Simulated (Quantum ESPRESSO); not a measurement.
# NbRu (P4/mmm) in Quantum ESPRESSO: notebook

The runs below take NbRu through single point, equation of state, with LDA.

Everything below comes from runs of Quantum ESPRESSO 7.5. Logs are shortened: lines on timing, memory, paths and dates and some standing lists are left out, and cuts for length are marked.

**1. Starting point**

Symmetry: P4/mmm, No. 123, tetragonal system. Conventional cell: a = 3.000 Å, b = 3.000 Å, c = 3.380 Å, α = 90.00°, β = 90.00°, γ = 90.00°. Ru (site symmetry 4/mmm) has 8 Nb at 2.71 Å and 4 Ru at 3.00 Å as nearest neighbours. Nb (site symmetry 4/mmm) is surrounded by 8 Ru at 2.71 Å and 4 Nb at 3.00 Å.

**2. Single point, LDA, 14.30 Å³/atom**

The input, pw.in:

```
&CONTROL
  calculation = 'scf'
  prefix = 'pwscf'
  outdir = './tmp'
  pseudo_dir = './pseudo'
  tstress = .true.
  disk_io = 'nowf'
/
&SYSTEM
  ibrav = 0
  nat = 2
  ntyp = 2
  ecutwfc = 45
  ecutrho = 360
  nbnd = 22
  occupations = 'smearing'
  smearing = 'fd'
  degauss = 0.00367493
/
&ELECTRONS
  conv_thr = 4d-10
  electron_maxstep = 120
  mixing_beta = 0.5
/
ATOMIC_SPECIES
Ru   101.0700 ru_lda_v1.2.uspp.F.UPF
Nb    92.9064 nb_lda_v1.uspp.F.UPF
CELL_PARAMETERS angstrom
   2.9387583261    0.0000000000    0.0000000000
   0.0000000000    2.9387583261    0.0000000000
   0.0000000000    0.0000000000    3.3110010475
ATOMIC_POSITIONS crystal
Ru     0.5000000000    0.5000000000    0.5000000000
Nb     0.0000000000    0.0000000000    0.0000000000
K_POINTS automatic
9 9 8 0 0 0
```

Potentials or basis: GBRV 1.5 LDA.

Command:

```console
$ OMP_NUM_THREADS=1 mpirun -n 2 pw.x -nk 2 -in pw.in > pw.out
```

pw.out:

```text
This program is part of the open-source Quantum ESPRESSO suite
     for quantum simulation of materials; please cite
[... 13 lines left out ...]
     --------------------
     sticks:   dense  smooth     PW     G-vecs:    dense   smooth      PW
     Sum         885     437    137                22281     7895    1431

     Using Slab Decomposition

     bravais-lattice index     =            0
     lattice parameter (alat)  =       5.5534  a.u.
     unit-cell volume          =     192.9673 (a.u.)^3
     number of atoms/cell      =            2
     number of atomic types    =            2
     number of electrons       =        29.00
     number of Kohn-Sham states=           22
     kinetic-energy cutoff     =      45.0000  Ry
     charge density cutoff     =     360.0000  Ry
     scf convergence threshold =      4.0E-10
     mixing beta               =       0.5000
     number of iterations used =            8  plain     mixing
     Exchange-correlation= SLA  PZ   NOGX NOGC
                           (   1   1   0   0   0   0   0)

     celldm(1)=   5.553448  celldm(2)=   0.000000  celldm(3)=   0.000000
     celldm(4)=   0.000000  celldm(5)=   0.000000  celldm(6)=   0.000000

     crystal axes: (cart. coord. in units of alat)
               a(1) = (   1.000000   0.000000   0.000000 )
               a(2) = (   0.000000   1.000000   0.000000 )
               a(3) = (   0.000000   0.000000   1.126667 )

     reciprocal axes: (cart. coord. in units 2 pi/alat)
               b(1) = (  1.000000  0.000000  0.000000 )
               b(2) = (  0.000000  1.000000  0.000000 )
               b(3) = (  0.000000  0.000000  0.887574 )

     PseudoPot. # 1 for Ru read from file:
     ru_lda_v1.2.uspp.F.UPF
     Pseudo is Ultrasoft + core correction, Zval = 16.0
     Generated by new atomic code, or converted to UPF format
     Using radial grid of  967 points,  6 beta functions with:
                l(1) =   0
                l(2) =   0
                l(3) =   1
                l(4) =   1
                l(5) =   2
                l(6) =   2
     Q(r) pseudized with  8 coefficients,  rinner =    1.300   1.300   1.300
                                                       1.300   1.300

     PseudoPot. # 2 for Nb read from file:
     nb_lda_v1.uspp.F.UPF
     Pseudo is Ultrasoft + core correction, Zval = 13.0
     Generated by new atomic code, or converted to UPF format
     Using radial grid of  887 points,  6 beta functions with:
                l(1) =   0
                l(2) =   0
                l(3) =   1
                l(4) =   1
                l(5) =   2
                l(6) =   2
     Q(r) pseudized with  6 coefficients,  rinner =    1.000   1.000   1.000
                                                       1.000   1.000

     atomic species   valence    mass     pseudopotential
     Ru               16.00   101.07000     Ru( 1.00)
     Nb               13.00    92.90640     Nb( 1.00)

     16 Sym. Ops., with inversion, found

   Cartesian axes

     site n.     atom                  positions (alat units)
         1        Ru     tau(   1) = (   0.5000000   0.5000000   0.5633333  )
         2        Nb     tau(   2) = (   0.0000000   0.0000000   0.0000000  )

     number of k points=    75  Fermi-Dirac smearing, width (Ry)=  0.0037
                       cart. coord. in units 2pi/alat
        k(    1) = (   0.0000000   0.0000000   0.0000000), wk =   0.0030864
        k(    2) = (   0.0000000   0.0000000   0.1109467), wk =   0.0061728
        k(    3) = (   0.0000000   0.0000000   0.2218935), wk =   0.0061728
        k(    4) = (   0.0000000   0.0000000   0.3328402), wk =   0.0061728
        k(    5) = (   0.0000000   0.0000000  -0.4437870), wk =   0.0030864
        k(    6) = (   0.0000000   0.1111111   0.0000000), wk =   0.0123457
[... 67 lines left out ...]
        k(   74) = (   0.4444444   0.4444444   0.3328402), wk =   0.0246914
        k(   75) = (   0.4444444   0.4444444  -0.4437870), wk =   0.0123457

     Dense  grid:    22281 G-vectors     FFT dimensions: (  36,  36,  40)

     Smooth grid:     7895 G-vectors     FFT dimensions: (  24,  24,  27)

     Check: negative core charge=   -0.000001

     Initial potential from superposition of free atoms

     starting charge      27.9978, renormalised to      29.0000

     negative rho (up, down):  6.669E-02 0.000E+00
     Starting wfcs are   26 randomized atomic wfcs

     Self-consistent Calculation

     iteration #  1     ecut=    45.00 Ry     beta= 0.50
     Davidson diagonalization with overlap
     ethr =  1.00E-02,  avg # of iterations =  4.0

     negative rho (up, down):  6.585E-02 0.000E+00

     total energy              =    -312.43270932 Ry
     estimated scf accuracy    <       0.70507623 Ry

     iteration #  2     ecut=    45.00 Ry     beta= 0.50
     Davidson diagonalization with overlap
     ethr =  2.43E-03,  avg # of iterations =  2.0

     negative rho (up, down):  6.606E-02 0.000E+00

     total energy              =    -312.52269329 Ry
     estimated scf accuracy    <       0.05300657 Ry

     iteration #  3     ecut=    45.00 Ry     beta= 0.50
     Davidson diagonalization with overlap
     ethr =  1.83E-04,  avg # of iterations =  2.9

     negative rho (up, down):  6.636E-02 0.000E+00

     total energy              =    -312.50923792 Ry
     estimated scf accuracy    <       0.37762546 Ry

     iteration #  4     ecut=    45.00 Ry     beta= 0.50
     Davidson diagonalization with overlap
     ethr =  1.83E-04,  avg # of iterations =  2.1

     negative rho (up, down):  6.663E-02 0.000E+00

     total energy              =    -312.54957971 Ry
     estimated scf accuracy    <       0.00075331 Ry

     iteration #  5     ecut=    45.00 Ry     beta= 0.50
     Davidson diagonalization with overlap
     ethr =  2.60E-06,  avg # of iterations =  4.7

     negative rho (up, down):  6.660E-02 0.000E+00

     total energy              =    -312.54966483 Ry
     estimated scf accuracy    <       0.00002691 Ry
[... 10 lines left out ...]
     iteration #  7     ecut=    45.00 Ry     beta= 0.50
     Davidson diagonalization with overlap
     ethr =  3.09E-09,  avg # of iterations =  3.0

     negative rho (up, down):  6.649E-02 0.000E+00

     total energy              =    -312.54967058 Ry
     estimated scf accuracy    <       0.00000005 Ry

     iteration #  8     ecut=    45.00 Ry     beta= 0.50
     Davidson diagonalization with overlap
     ethr =  1.78E-10,  avg # of iterations =  2.1

     negative rho (up, down):  6.648E-02 0.000E+00

     total energy              =    -312.54967059 Ry
     estimated scf accuracy    <          7.1E-09 Ry

     iteration #  9     ecut=    45.00 Ry     beta= 0.50
     Davidson diagonalization with overlap
     ethr =  2.45E-11,  avg # of iterations =  1.9

     negative rho (up, down):  6.648E-02 0.000E+00

     total energy              =    -312.54967059 Ry
     estimated scf accuracy    <          5.2E-10 Ry

     iteration # 10     ecut=    45.00 Ry     beta= 0.50
     Davidson diagonalization with overlap
     ethr =  1.78E-12,  avg # of iterations =  3.1

     negative rho (up, down):  6.648E-02 0.000E+00

     End of self-consistent calculation

          k = 0.0000 0.0000 0.0000 (   977 PWs)   bands (ev):

   -49.5546 -31.8108 -19.6897 -19.5419 -19.5419  -7.8365  -7.5960  -7.5960
    15.5053  16.7717  17.0667  20.6669  20.6669  21.7891  23.4859  25.1012
    27.4297  27.6692  27.6692  30.6300  33.7556  33.7556

          k = 0.0000 0.0000 0.1109 (   977 PWs)   bands (ev):

   -49.5538 -31.8103 -19.6932 -19.5399 -19.5399  -7.8872  -7.5991  -7.5991
    15.8266  17.0208  17.2213  20.7368  20.7368  21.8793  23.0985  25.0495
    26.9366  26.9366  27.2370  29.8458  34.8245  34.8245

          k = 0.0000 0.0000 0.2219 (   985 PWs)   bands (ev):

   -49.5520 -31.8092 -19.7016 -19.5351 -19.5351  -8.0079  -7.6066  -7.6066
    16.7064  17.6721  17.6771  20.9510  20.9510  22.1215  22.1384  24.7835
    25.5748  25.5748  26.7569  28.2237  37.1656  37.1656

          k = 0.0000 0.0000 0.3328 (   986 PWs)   bands (ev):

   -49.5502 -31.8080 -19.7099 -19.5302 -19.5302  -8.1264  -7.6142  -7.6142
    17.8507  18.3570  18.4310  21.0024  21.2789  21.2789  22.4129  24.0802
    24.3932  24.3932  26.2398  26.9275  39.8404  39.8419

          k = 0.0000 0.0000-0.4438 (   982 PWs)   bands (ev):

   -49.5494 -31.8075 -19.7132 -19.5282 -19.5282  -8.1748  -7.6173  -7.6173
    18.5119  18.7594  18.8828  20.3034  21.4874  21.4874  22.5556  23.5233
    23.8797  23.8797  26.0068  26.5013  38.7569  40.2545

          k = 0.0000 0.1111 0.0000 (   972 PWs)   bands (ev):

   -49.5521 -31.8028 -19.6848 -19.5675 -19.5383  -7.8357  -7.6970  -7.5918
    15.8273  16.9702  17.3269  20.6024  20.7815  21.6975  23.5370  24.9239
    26.4155  26.7205  27.4302  32.1710  32.9113  34.8020

          k = 0.0000 0.1111 0.1109 (   977 PWs)   bands (ev):

   -49.5514 -31.8020 -19.6900 -19.5661 -19.5365  -7.8848  -7.6957  -7.5941
    16.1214  17.2082  17.4807  20.6444  20.7335  21.8700  23.2536  24.8817
    25.8077  26.0090  27.5643  31.1500  34.0048  35.5462

          k = 0.0000 0.1111 0.2219 (   976 PWs)   bands (ev):

   -49.5496 -31.7998 -19.7018 -19.5634 -19.5319  -7.9981  -7.6963  -7.5996
    16.9140  17.7620  17.9926  20.7386  20.7432  22.1325  22.5691  24.3683
    25.0239  25.0648  27.2526  29.2549  36.1265  37.4636
[... 373 lines left out ...]
          k = 0.4444 0.4444 0.0000 (  1004 PWs)   bands (ev):

   -49.5146 -31.6594 -19.7679 -19.7651 -19.6227  -8.2258  -8.2178  -7.7353
    16.9445  17.2367  18.2218  18.3127  23.2906  24.3314  25.4591  25.7537
    26.1462  27.7098  28.0621  28.3946  35.5902  35.7984

          k = 0.4444 0.4444 0.1109 (   994 PWs)   bands (ev):

   -49.5140 -31.6564 -19.7641 -19.7621 -19.6337  -8.2334  -8.2272  -7.7750
    17.2220  17.5016  18.3352  18.4383  23.1508  23.9619  24.6642  25.0051
    26.2079  27.7702  28.9314  29.7416  35.2735  35.9108

          k = 0.4444 0.4444 0.2219 (   992 PWs)   bands (ev):

   -49.5126 -31.6492 -19.7551 -19.7547 -19.6600  -8.2516  -8.2500  -7.8701
    17.9606  18.1804  18.6831  18.8626  22.4632  22.5986  24.1341  24.2095
    26.3682  27.7481  30.8475  31.6919  33.6246  35.7924

          k = 0.4444 0.4444 0.3328 (   987 PWs)   bands (ev):

   -49.5112 -31.6421 -19.7472 -19.7460 -19.6863  -8.2728  -8.2696  -7.9639
    18.7667  19.0625  19.2755  19.6067  21.2844  21.3139  23.4321  23.9907
    26.5389  27.7764  32.3349  32.5540  33.5860  35.0435

          k = 0.4444 0.4444-0.4438 (   980 PWs)   bands (ev):

   -49.5106 -31.6391 -19.7441 -19.7423 -19.6972  -8.2822  -8.2768  -8.0023
    19.2950  19.4292  19.9240  20.2338  20.4336  20.5353  22.9028  23.9535
    26.6131  27.7910  31.8909  33.4984  34.1224  34.7440

     the Fermi energy is    23.2524 ev

!    total energy              =    -312.54967059 Ry
     estimated scf accuracy    <          2.0E-12 Ry
     smearing contrib. (-TS)   =      -0.00167030 Ry
     internal energy E=F+TS    =    -312.54800029 Ry

     The total energy is F=E-TS. E is the sum of the following terms:
     one-electron contribution =     -44.94701672 Ry
     hartree contribution      =      43.10376361 Ry
     xc contribution           =     -44.35458405 Ry
     ewald contribution        =    -266.35016313 Ry

     convergence has been achieved in  10 iterations

     Computing stress (Cartesian axis) and pressure

     negative rho (up, down):  6.648E-02 0.000E+00
          total   stress  (Ry/bohr**3)                   (kbar)     P=      178.83
   0.00124541   0.00000000   0.00000000          183.21        0.00        0.00
   0.00000000   0.00124541   0.00000000            0.00      183.21        0.00
   0.00000000   0.00000000   0.00115611            0.00        0.00      170.07

=------------------------------------------------------------------------------=
   JOB DONE.
=------------------------------------------------------------------------------=
```

Run time: 6.4 s. Hardware: 2 MPI ranks of AMD EPYC 9R45 (Zen 5), shared host; peak memory 0.2 GiB.

Results:

```yaml
Free_energy: -4252.4549 eV
Pressure: 17.9 GPa
Band_gap_on_the_k_mesh: none (metal or under the smearing width)
```

**3. Single point, LDA, 14.60 Å³/atom**

Changes to pw.in since step 2:

```diff
@@ -28,5 +28,5 @@
 CELL_PARAMETERS angstrom
-   2.9387583261    0.0000000000    0.0000000000
-   0.0000000000    2.9387583261    0.0000000000
-   0.0000000000    0.0000000000    3.3110010475
+   2.9594544892    0.0000000000    0.0000000000
+   0.0000000000    2.9594544892    0.0000000000
+   0.0000000000    0.0000000000    3.3343187245
 ATOMIC_POSITIONS crystal
```

Potentials or basis: GBRV 1.5 LDA.

Command:

```console
$ OMP_NUM_THREADS=1 mpirun -n 2 pw.x -nk 2 -in pw.in > pw.out
```

It took 6.5 s on 2 MPI ranks of AMD EPYC 9R45 (Zen 5), shared host; peak memory 0.2 GiB.

Results (log left out):

| Property | Result |
| --- | --- |
| Free energy | -4252.5106 eV |
| Pressure | 11.0 GPa |
| Band gap on the k mesh | none (metal or under the smearing width) |

**4. Single point, LDA, 14.91 Å³/atom**

Changes to pw.in since step 3:

```diff
@@ -28,5 +28,5 @@
 CELL_PARAMETERS angstrom
-   2.9594544892    0.0000000000    0.0000000000
-   0.0000000000    2.9594544892    0.0000000000
-   0.0000000000    0.0000000000    3.3343187245
+   2.9798651651    0.0000000000    0.0000000000
+   0.0000000000    2.9798651651    0.0000000000
+   0.0000000000    0.0000000000    3.3573147527
 ATOMIC_POSITIONS crystal
```

Command:

```console
$ OMP_NUM_THREADS=1 mpirun -n 2 pw.x -nk 2 -in pw.in > pw.out
```

Run time: 6.2 s. Hardware: 2 MPI ranks of AMD EPYC 9R45 (Zen 5), shared host; peak memory 0.22 GiB.

The run converged. Its results:

- Free energy: -4252.5415 eV
- Pressure: 4.8 GPa
- Band gap on the k mesh: none (metal or under the smearing width)

**5. Single point, LDA, 15.21 Å³/atom**

Changes to pw.in since step 4:

```diff
@@ -28,5 +28,5 @@
 CELL_PARAMETERS angstrom
-   2.9798651651    0.0000000000    0.0000000000
-   0.0000000000    2.9798651651    0.0000000000
-   0.0000000000    0.0000000000    3.3573147527
+   3.0000000000    0.0000000000    0.0000000000
+   0.0000000000    3.0000000000    0.0000000000
+   0.0000000000    0.0000000000    3.3800000000
 ATOMIC_POSITIONS crystal
```

Command:

```console
$ OMP_NUM_THREADS=1 mpirun -n 2 pw.x -nk 2 -in pw.in > pw.out
```

Wall time 5.9 s (2 MPI ranks of AMD EPYC 9R45 (Zen 5), shared host); peak memory 0.22 GiB.

The run converged. Its results:

```
Free energy            : -4252.5500 eV
Pressure               : -0.7 GPa
Band gap on the k mesh : none (metal or under the smearing width)
```

**6. Single point, LDA, 15.51 Å³/atom**

Changes to pw.in since step 5:

```diff
@@ -28,5 +28,5 @@
 CELL_PARAMETERS angstrom
-   3.0000000000    0.0000000000    0.0000000000
-   0.0000000000    3.0000000000    0.0000000000
-   0.0000000000    0.0000000000    3.3800000000
+   3.0198681287    0.0000000000    0.0000000000
+   0.0000000000    3.0198681287    0.0000000000
+   0.0000000000    0.0000000000    3.4023847583
 ATOMIC_POSITIONS crystal
```

Potentials or basis: GBRV 1.5 LDA.

Command:

```console
$ OMP_NUM_THREADS=1 mpirun -n 2 pw.x -nk 2 -in pw.in > pw.out
```

Wall time 6.2 s (2 MPI ranks of AMD EPYC 9R45 (Zen 5), shared host); peak memory 0.22 GiB.

It converged, with:

- Free energy: -4252.5386 eV
- Pressure: -5.7 GPa
- Band gap on the k mesh: none (metal or under the smearing width)

**7. Single point, LDA, 15.82 Å³/atom**

Changes to pw.in since step 6:

```diff
@@ -28,5 +28,5 @@
 CELL_PARAMETERS angstrom
-   3.0198681287    0.0000000000    0.0000000000
-   0.0000000000    3.0198681287    0.0000000000
-   0.0000000000    0.0000000000    3.4023847583
+   3.0394782115    0.0000000000    0.0000000000
+   0.0000000000    3.0394782115    0.0000000000
+   0.0000000000    0.0000000000    3.4244787849
 ATOMIC_POSITIONS crystal
```

Command:

```console
$ OMP_NUM_THREADS=1 mpirun -n 2 pw.x -nk 2 -in pw.in > pw.out
```

Wall time 6.9 s (2 MPI ranks of AMD EPYC 9R45 (Zen 5), shared host); peak memory 0.22 GiB.

Results (log left out):

| Property | Result |
| --- | --- |
| Free energy | -4252.5090 eV |
| Pressure | -10.3 GPa |
| Band gap on the k mesh | none (metal or under the smearing width) |

**8. Single point, LDA, 16.12 Å³/atom**

Changes to pw.in since step 7:

```diff
@@ -28,5 +28,5 @@
 CELL_PARAMETERS angstrom
-   3.0394782115    0.0000000000    0.0000000000
-   0.0000000000    3.0394782115    0.0000000000
-   0.0000000000    0.0000000000    3.4244787849
+   3.0588384673    0.0000000000    0.0000000000
+   0.0000000000    3.0588384673    0.0000000000
+   0.0000000000    0.0000000000    3.4462913398
 ATOMIC_POSITIONS crystal
```

Command:

```console
$ OMP_NUM_THREADS=1 mpirun -n 2 pw.x -nk 2 -in pw.in > pw.out
```

It took 7 s on 2 MPI ranks of AMD EPYC 9R45 (Zen 5), shared host; peak memory 0.22 GiB.

It converged, with:

| Property | Result |
| --- | --- |
| Free energy | -4252.4631 eV |
| Pressure | -14.3 GPa |
| Band gap on the k mesh | none (metal or under the smearing width) |

**9. Equation of state, LDA**

Potentials or basis: GBRV 1.5 LDA.

This step only gathers the single runs of the series.

Results:

```yaml
Equilibrium_volume: 15.18 Å³/atom
Bulk_modulus_at_fixed_shape_and_positions: 266 GPa
Pressure_derivative_of_the_bulk_modulus: 4.2
```

Energy against volume, from the lowest point:
| volume (Å³/atom) | energy (meV/atom) |
| --- | --- |
| 14.297 | 47.57 |
| 14.602 | 19.71 |
| 14.906 | 4.28 |
| 15.210 | 0.00 |
| 15.514 | 5.72 |
| 15.818 | 20.54 |
| 16.123 | 43.50 |

Caveat: the cell was scaled at fixed shape and fractional positions, which overstates the stiffness of a crystal with free parameters, most of all of layers and chains.

**10. The reference run**

An earlier run on the cell as given: functional PBEsol; potentials or basis GBRV 1.5 PBEsol; cutoff 612 eV; density cutoff 4898 eV; k mesh 9 × 9 × 8; occupations fermi-dirac, width 0.05 eV; no spin polarisation.

- Pressure: 4.1 GPa
- Band gap on the k mesh: none (metal or under the smearing width)
